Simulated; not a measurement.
## AgBr: 30 steps of 2.0 fs from 500 K

Theory: DFT, PBE, all-electron LAPW, scalar-relativistic.

Command: `dft run input.yaml --threads 2 --pin off --max-ram 4096MiB --backend cpu --events-out ev --progress --plain --runs-dir out` The run took 23 min on 2 threads of Arm Neoverse V1, on a shared host, peak memory 0.81 GiB.

```yaml
crystal:
  lattice:
    - [0.0, 5.7403, 5.7403]
    - [2.87015, 0.0, 2.87015]
    - [2.87015, 2.87015, 0.0]
  atoms:
    - { symbol: Ag, position: [0.0, 0.0, 0.0] }
    - { symbol: Ag, position: [0.5, 0.0, 0.0] }
    - { symbol: Br, position: [0.25, 0.5, 0.5] }
    - { symbol: Br, position: [0.75, 0.5, 0.5] }
kpoints:
  mp_grid: { grid: [3, 6, 6] }
scf:
  occupations: { method: fermi_dirac, width: 0.08 }
hamiltonian:
  xc: pbe
  pseudopotentials: { kind: all_electron, lapw: { basis_error: 0.001 } }
output:
  forces: true
  stress: true
md:
  timestep: 2.0
  n_steps: 30
  ensemble: nve
  temperature: 500
  initial_velocities: maxwell_boltzmann
  seed: 533050
```

The cell comes from COD entry 1509151, which wasn't checked; take it as a given geometry. It differs from other determinations.

Each frame lists Cartesian positions (Å) and forces (eV/Å). Free energies count from the first step, -431164.1365 eV.

Step 0 (t = 0.0 fs): E = 0.0 meV, T = 500 K, conserved energy 0.0 meV

```
Ag    0.0000    0.0000    0.0000     0.000   0.000   0.000
Ag    0.0000    2.8702    2.8702     0.000   0.000   0.000
Br    2.8702    2.8702    2.8702     0.000   0.000   0.000
Br    2.8702    5.7403    5.7403     0.000   0.000   0.000
```

Step 1 (t = 2.0 fs): E = +0.2 meV, T = 500 K, conserved energy 0.0 meV

```
Ag    0.0070    0.0015    0.0010    -0.017  -0.002   0.003
Ag   -0.0041    2.8741    2.8686     0.009  -0.014  -0.001
Br    2.8688    2.8701    2.8685     0.005   0.005  -0.001
Br    2.8676    5.7330    5.7427     0.003   0.011   0.000
```

Step 2 (t = 4.0 fs): E = +0.6 meV, T = 498 K, conserved energy 0.0 meV

```
Ag    0.0140    0.0029    0.0019    -0.035  -0.003   0.005
Ag   -0.0083    2.8781    2.8671     0.018  -0.029  -0.002
Br    2.8674    2.8700    2.8668     0.010   0.010  -0.003
Br    2.8651    5.7258    5.7452     0.007   0.023   0.000
```

Step 3 (t = 6.0 fs): E = +1.4 meV, T = 496 K, conserved energy 0.0 meV

```
Ag    0.0210    0.0044    0.0029    -0.053  -0.004   0.007
Ag   -0.0124    2.8820    2.8656     0.027  -0.044  -0.003
Br    2.8660    2.8699    2.8651     0.015   0.014  -0.004
Br    2.8627    5.7186    5.7476     0.011   0.034   0.000
```

Step 4 (t = 8.0 fs): E = +2.5 meV, T = 494 K, conserved energy 0.0 meV

```
Ag    0.0280    0.0059    0.0038    -0.070  -0.005   0.009
Ag   -0.0165    2.8860    2.8641     0.035  -0.060  -0.004
Br    2.8647    2.8699    2.8634     0.019   0.019  -0.005
Br    2.8602    5.7113    5.7500     0.016   0.046   0.000
```

Step 5 (t = 10.0 fs): E = +3.9 meV, T = 490 K, conserved energy 0.0 meV

```
Ag    0.0349    0.0073    0.0048    -0.088  -0.005   0.011
Ag   -0.0206    2.8899    2.8626     0.044  -0.077  -0.005
Br    2.8633    2.8698    2.8618     0.023   0.024  -0.006
Br    2.8577    5.7041    5.7525     0.022   0.058   0.000
```

Step 6 (t = 12.0 fs): E = +5.6 meV, T = 485 K, conserved energy 0.0 meV

```
Ag    0.0418    0.0088    0.0057    -0.106  -0.005   0.013
Ag   -0.0247    2.8938    2.8610     0.052  -0.094  -0.007
Br    2.8620    2.8698    2.8601     0.026   0.028  -0.007
Br    2.8552    5.6970    5.7549     0.028   0.071   0.001
```

Step 7 (t = 14.0 fs): E = +7.7 meV, T = 480 K, conserved energy 0.0 meV

```
Ag    0.0487    0.0102    0.0067    -0.124  -0.004   0.015
Ag   -0.0288    2.8976    2.8595     0.060  -0.112  -0.008
Br    2.8607    2.8698    2.8584     0.030   0.032  -0.008
Br    2.8527    5.6898    5.7573     0.034   0.084   0.001
```

Step 8 (t = 16.0 fs): E = +10.1 meV, T = 474 K, conserved energy 0.0 meV

```
Ag    0.0555    0.0117    0.0077    -0.142  -0.004   0.017
Ag   -0.0328    2.9014    2.8580     0.068  -0.130  -0.009
Br    2.8594    2.8697    2.8567     0.032   0.037  -0.009
Br    2.8503    5.6827    5.7598     0.042   0.097   0.002
```

Step 9 (t = 18.0 fs): E = +12.7 meV, T = 467 K, conserved energy 0.0 meV

```
Ag    0.0623    0.0131    0.0087    -0.160  -0.002   0.018
Ag   -0.0369    2.9052    2.8565     0.076  -0.149  -0.011
Br    2.8581    2.8697    2.8550     0.035   0.041  -0.010
Br    2.8479    5.6757    5.7622     0.049   0.111   0.003
```

Step 10 (t = 20.0 fs): E = +15.7 meV, T = 460 K, conserved energy 0.0 meV

```
Ag    0.0690    0.0146    0.0097    -0.179  -0.001   0.019
Ag   -0.0409    2.9089    2.8549     0.083  -0.169  -0.012
Br    2.8568    2.8698    2.8533     0.037   0.045  -0.011
Br    2.8455    5.6687    5.7646     0.058   0.125   0.003
```

Step 11 (t = 22.0 fs): E = +19.0 meV, T = 451 K, conserved energy 0.0 meV

```
Ag    0.0757    0.0160    0.0107    -0.197   0.001   0.020
Ag   -0.0448    2.9125    2.8534     0.091  -0.189  -0.014
Br    2.8556    2.8698    2.8516     0.039   0.049  -0.011
Br    2.8431    5.6617    5.7671     0.067   0.139   0.004
```

Step 12 (t = 24.0 fs): E = +22.6 meV, T = 442 K, conserved energy 0.0 meV

```
Ag    0.0822    0.0175    0.0117    -0.216   0.003   0.021
Ag   -0.0488    2.9161    2.8518     0.098  -0.210  -0.015
Br    2.8543    2.8699    2.8499     0.041   0.053  -0.012
Br    2.8408    5.6549    5.7695     0.076   0.154   0.006
```

Step 13 (t = 26.0 fs): E = +26.5 meV, T = 432 K, conserved energy 0.0 meV

```
Ag    0.0888    0.0190    0.0127    -0.234   0.005   0.022
Ag   -0.0527    2.9196    2.8503     0.105  -0.231  -0.017
Br    2.8531    2.8700    2.8482     0.043   0.056  -0.012
Br    2.8385    5.6481    5.7720     0.086   0.170   0.007
```

Step 14 (t = 28.0 fs): E = +30.6 meV, T = 421 K, conserved energy 0.0 meV

```
Ag    0.0952    0.0204    0.0137    -0.253   0.007   0.023
Ag   -0.0565    2.9231    2.8487     0.112  -0.253  -0.018
Br    2.8519    2.8701    2.8465     0.044   0.060  -0.012
Br    2.8362    5.6414    5.7744     0.097   0.186   0.008
```

Step 15 (t = 30.0 fs): E = +35.1 meV, T = 410 K, conserved energy 0.0 meV

```
Ag    0.1015    0.0219    0.0147    -0.271   0.010   0.023
Ag   -0.0603    2.9264    2.8472     0.118  -0.276  -0.020
Br    2.8507    2.8703    2.8447     0.045   0.063  -0.013
Br    2.8340    5.6347    5.7769     0.108   0.202   0.010
```

Step 16 (t = 32.0 fs): E = +39.7 meV, T = 398 K, conserved energy 0.0 meV

```
Ag    0.1078    0.0233    0.0158    -0.290   0.013   0.023
Ag   -0.0641    2.9296    2.8456     0.124  -0.299  -0.022
Br    2.8496    2.8705    2.8430     0.046   0.067  -0.013
Br    2.8318    5.6282    5.7793     0.120   0.219   0.011
```

Step 17 (t = 34.0 fs): E = +44.8 meV, T = 385 K, conserved energy 0.0 meV

```
Ag    0.1139    0.0248    0.0168    -0.309   0.016   0.023
Ag   -0.0679    2.9328    2.8440     0.130  -0.322  -0.023
Br    2.8484    2.8707    2.8413     0.047   0.070  -0.013
Br    2.8297    5.6218    5.7818     0.132   0.236   0.013
```

Step 18 (t = 36.0 fs): E = +49.9 meV, T = 372 K, conserved energy 0.0 meV

```
Ag    0.1199    0.0263    0.0178    -0.327   0.019   0.023
Ag   -0.0715    2.9358    2.8425     0.136  -0.346  -0.025
Br    2.8473    2.8709    2.8395     0.047   0.073  -0.012
Br    2.8277    5.6155    5.7842     0.144   0.254   0.015
```

Step 19 (t = 38.0 fs): E = +55.2 meV, T = 358 K, conserved energy 0.0 meV

```
Ag    0.1258    0.0277    0.0189    -0.346   0.022   0.022
Ag   -0.0752    2.9387    2.8409     0.141  -0.370  -0.027
Br    2.8462    2.8712    2.8378     0.048   0.076  -0.012
Br    2.8257    5.6093    5.7867     0.157   0.272   0.017
```

Step 20 (t = 40.0 fs): E = +60.7 meV, T = 344 K, conserved energy 0.0 meV

```
Ag    0.1316    0.0292    0.0200    -0.364   0.026   0.021
Ag   -0.0788    2.9414    2.8393     0.147  -0.394  -0.029
Br    2.8452    2.8715    2.8360     0.048   0.079  -0.012
Br    2.8238    5.6032    5.7892     0.170   0.289   0.019
```

Step 21 (t = 42.0 fs): E = +66.3 meV, T = 329 K, conserved energy 0.0 meV

```
Ag    0.1372    0.0307    0.0210    -0.382   0.029   0.020
Ag   -0.0823    2.9440    2.8376     0.152  -0.418  -0.030
Br    2.8441    2.8719    2.8342     0.048   0.081  -0.011
Br    2.8220    5.5973    5.7917     0.183   0.307   0.021
```

Step 22 (t = 44.0 fs): E = +72.1 meV, T = 315 K, conserved energy 0.0 meV

```
Ag    0.1428    0.0322    0.0221    -0.400   0.033   0.019
Ag   -0.0858    2.9465    2.8360     0.156  -0.442  -0.032
Br    2.8431    2.8723    2.8325     0.048   0.084  -0.010
Br    2.8203    5.5916    5.7942     0.196   0.325   0.024
```

Step 23 (t = 46.0 fs):

```
Ag    0.1481    0.0338    0.0232
Ag   -0.0892    2.9488    2.8344
Br    2.8421    2.8727    2.8307
Br    2.8187    5.5860    5.7967
```

Step 24 (t = 48.0 fs): E = +83.7 meV, T = 285 K, conserved energy 0.0 meV

```
Ag    0.1534    0.0353    0.0243    -0.435   0.040   0.016
Ag   -0.0926    2.9510    2.8327     0.165  -0.489  -0.036
Br    2.8411    2.8732    2.8289     0.047   0.088  -0.009
Br    2.8171    5.5805    5.7992     0.223   0.361   0.029
```

Step 25 (t = 50.0 fs): E = +89.5 meV, T = 270 K, conserved energy 0.0 meV

```
Ag    0.1584    0.0368    0.0254    -0.452   0.043   0.014
Ag   -0.0959    2.9529    2.8311     0.169  -0.512  -0.038
Br    2.8402    2.8737    2.8271     0.046   0.090  -0.008
Br    2.8157    5.5752    5.8018     0.236   0.378   0.031
```

Step 26 (t = 52.0 fs): E = +95.3 meV, T = 255 K, conserved energy 0.0 meV

```
Ag    0.1633    0.0384    0.0265    -0.468   0.047   0.012
Ag   -0.0992    2.9547    2.8294     0.173  -0.534  -0.039
Br    2.8393    2.8743    2.8253     0.046   0.092  -0.006
Br    2.8144    5.5702    5.8043     0.249   0.395   0.034
```

Step 27 (t = 54.0 fs): E = +101.0 meV, T = 240 K, conserved energy 0.0 meV

```
Ag    0.1681    0.0400    0.0276    -0.483   0.050   0.010
Ag   -0.1023    2.9563    2.8277     0.176  -0.556  -0.041
Br    2.8384    2.8749    2.8236     0.045   0.094  -0.005
Br    2.8132    5.5653    5.8069     0.262   0.411   0.036
```

Step 28 (t = 56.0 fs): E = +106.6 meV, T = 226 K, conserved energy 0.0 meV

```
Ag    0.1726    0.0416    0.0287    -0.498   0.053   0.008
Ag   -0.1055    2.9577    2.8260     0.180  -0.576  -0.043
Br    2.8375    2.8756    2.8218     0.044   0.096  -0.004
Br    2.8122    5.5606    5.8095     0.275   0.427   0.039
```

Step 29 (t = 58.0 fs): E = +112.0 meV, T = 212 K, conserved energy 0.0 meV

```
Ag    0.1770    0.0432    0.0299    -0.513   0.056   0.005
Ag   -0.1085    2.9589    2.8243     0.183  -0.595  -0.044
Br    2.8366    2.8763    2.8200     0.043   0.097  -0.002
Br    2.8112    5.5561    5.8121     0.287   0.441   0.042
```

Step 30 (t = 60.0 fs): E = +117.1 meV, T = 199 K, conserved energy 0.0 meV

```
Ag    0.1812    0.0448    0.0310    -0.526   0.059   0.002
Ag   -0.1115    2.9599    2.8226     0.186  -0.613  -0.046
Br    2.8358    2.8770    2.8182     0.042   0.099  -0.001
Br    2.8104    5.5518    5.8147     0.299   0.455   0.045
```

**Question.** Give the energy and forces of step 23.

**Answer.** E = +77.9 meV, T = 300 K, conserved energy 0.0 meV
```
Ag    0.1481    0.0338    0.0232    -0.418   0.036   0.018
Ag   -0.0892    2.9488    2.8344     0.161  -0.465  -0.034
Br    2.8421    2.8727    2.8307     0.047   0.086  -0.010
Br    2.8187    5.5860    5.7967     0.210   0.343   0.026
```

**Question.** What is the mean temperature over the last 16 frames?

**Answer.** 306 K; so short a run of so small a cell isn't equilibrated.
